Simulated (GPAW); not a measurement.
YN:

```xyz
2
Lattice="0.0000 2.6480 2.6480 2.6480 0.0000 2.6480 2.6480 2.6480 0.0000" Properties=species:S:1:pos:R:3 pbc="T T T"
Y     0.0000    0.0000    0.0000
N     1.3240    1.3240    1.3240
```

The cell comes from a database or a generator and needn't be the stable form of this composition.

Base run:

| Quantity | Value |
| --- | --- |
| Program | GPAW 26.7.0 |
| Functional | RPBE |
| Potentials or basis | the program's PAW data sets (release 1.2.1) made for this functional |
| Cutoff | 800 eV |
| Basis | pw |
| k mesh | 9 × 9 × 9 |
| Occupations | gaussian, width 0.02 eV |
| Spin | no spin polarisation |

Its results: band gap on the k mesh 2.19 eV, indirect (least direct gap 2.39 eV); pressure 0.6 GPa.

Task: The run is repeated on the same cell with these changes: functional from RPBE to PBE; potentials or basis from the program's PAW data sets (release 1.2.1) made for this functional to GPAW PAW data sets (gpaw-data 1.2.1). What comes out?

Result: Band gap on the k mesh 2.09 eV, indirect (least direct gap 2.31 eV); pressure -1.9 GPa.

Caveats: an odd mesh through Γ misses points on the zone boundary, where band edges often lie.

Wall times with 2 atoms in the input: PBE single point, 20 s; RPBE single point, 22 s. They ran on one thread of Arm Neoverse V1. The times give a sense of scale, and aren't a controlled comparison. The hosts were shared with other jobs.
